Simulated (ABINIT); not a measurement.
## MgSi in ABINIT: the effect of target pressure

MgSi:

```xyz
2
Lattice="2.9084 0.0000 0.0000 0.0000 2.9084 0.0000 0.0000 0.0000 4.1034" Properties=species:S:1:pos:R:3 pbc="T T T"
Si    1.4542    1.4542    2.0517
Mg    0.0000    0.0000    0.0000
```

The cell comes from a database or a generator and needn't be the stable form of this composition.

Alike in all runs:

| Quantity | Value |
| --- | --- |
| Program | ABINIT 10.8.3 (patched build) |
| Task | relaxation of cell and atoms |
| Functional | PBE |
| Potentials or basis | JTH PAW PBE v2.0 |
| Cutoff | 517 eV |
| k mesh | 9 × 9 × 7 |
| Occupations | fermi-dirac, width 0.05 eV |
| Spin | no spin polarisation |

Each run relaxes the cell or the atoms first.

One run gave: relaxed volume 15.47 Å³/atom. Which target pressure did it use?
A. 10 GPa
B. 20 GPa
C. 5 GPa
D. 30 GPa
E. 0 GPa

A.

```csv
target pressure,relaxed volume (Å³/atom)
0 GPa,17.60
5 GPa,16.39
10 GPa,15.47
20 GPa,14.10
30 GPa,13.17
```

Caveats: the volume moved by over 15 % (some runs).

Cost: 5 timed runs behind this (PBE cell relaxation; inputs of 2 atoms) took 2.5 to 3.1 min of wall time each (median 3 min), on one thread of Arm Neoverse V1. Launch command: `abinit run.abi > log 2>&1`. The hosts were shared with other jobs.
